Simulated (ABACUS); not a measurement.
Crystal: Pt.

```xyz
1
Lattice="-1.9609 0.0000 1.9609 0.0000 1.9609 1.9609 -1.9609 1.9609 0.0000" Properties=species:S:1:pos:R:3 pbc="T T T"
Pt    0.0000    0.0000    0.0000
```

Base run:

| Item | Value |
| --- | --- |
| Program | ABACUS 3.10.1 |
| Functional | TASK |
| Potentials or basis | SG15 ONCV 1.2 PBE |
| Cutoff | 1320 eV |
| Density cutoff | 5279 eV |
| Basis | plane waves |
| k mesh | 8 × 8 × 8 |
| Occupations | fermi-dirac, width 0.05 eV |
| Spin | no spin polarisation |

Its results: band gap on the k mesh none (metal or under the smearing width); pressure 584.7 GPa.

Q: The run is repeated on the same cell with these changes: functional from TASK to r2SCAN. What comes out?

A: Band gap on the k mesh none (metal or under the smearing width); pressure 3.3 GPa.

Caveats: the potentials were made for another functional, which shifts forces and pressure; the pressure on the cell as given is tens of GPa (some runs).

Timing: of two timed runs behind this, the shorter took 17 s of wall time and the longer 26 s, on 4 MPI ranks of Intel Xeon 6975P-C (Granite Rapids) or Intel Xeon Platinum 8259CL (Skylake/Cascade Lake). The hosts were shared with other jobs, which can slow a run.
